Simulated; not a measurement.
YRh: one input, then a changed one

The cell is COD entry 2310893, as deposited and not checked against the literature; nothing was relaxed.

First run: DFT, PBE, all-electron LAPW, scalar-relativistic.

Command: `dft run input.yaml --threads 1 --pin off --max-ram 2048MiB --backend cpu --events-out ev --progress --plain --runs-dir out` The run took 13 s on 1 thread of Arm Neoverse V1, with other jobs on the host, peak memory 0.34 GiB.

```yaml
crystal:
  lattice:
    - [3.407, 0.0, 0.0]
    - [0.0, 3.407, 0.0]
    - [0.0, 0.0, 3.407]
  atoms:
    - { symbol: "Y", position: [0.5, 0.5, 0.5] }
    - { symbol: Rh, position: [0.0, 0.0, 0.0] }
kpoints:
  mp_grid: { grid: [11, 11, 11] }
scf:
  occupations: { method: fermi_dirac, width: 0.05 }
hamiltonian:
  xc: pbe
  pseudopotentials: { kind: all_electron, lapw: { basis_error: 0.001 } }
output:
  forces: true
  stress: true
  eigenvalues: true
basis:
  ecutwfc: 180
```

Result: converged; pressure 2.67 GPa; no gap on the k mesh; 10 SCF iterations.

The input is then changed:

```diff
@@ -8,5 +8,5 @@
     - { symbol: Rh, position: [0.0, 0.0, 0.0] }
 kpoints:
-  mp_grid: { grid: [11, 11, 11] }
+  mp_grid: { grid: [7, 7, 7] }
 scf:
   occupations: { method: fermi_dirac, width: 0.05 }
@@ -14,4 +14,5 @@
   xc: pbe
   pseudopotentials: { kind: all_electron, lapw: { basis_error: 0.001 } }
+  hubbard: { sites: [{ species: Rh, l: d, u_eff: 2.0 }], double_counting: amf }
 output:
   forces: true
@@ -20,3 +21,5 @@
 basis:
   ecutwfc: 180
+magnetization:
+  spin_polarized: true
```

Problem. What does the second run give?

Solution. It converged; pressure 2.79 GPa; moment 0.00 μB; 14 SCF iterations.
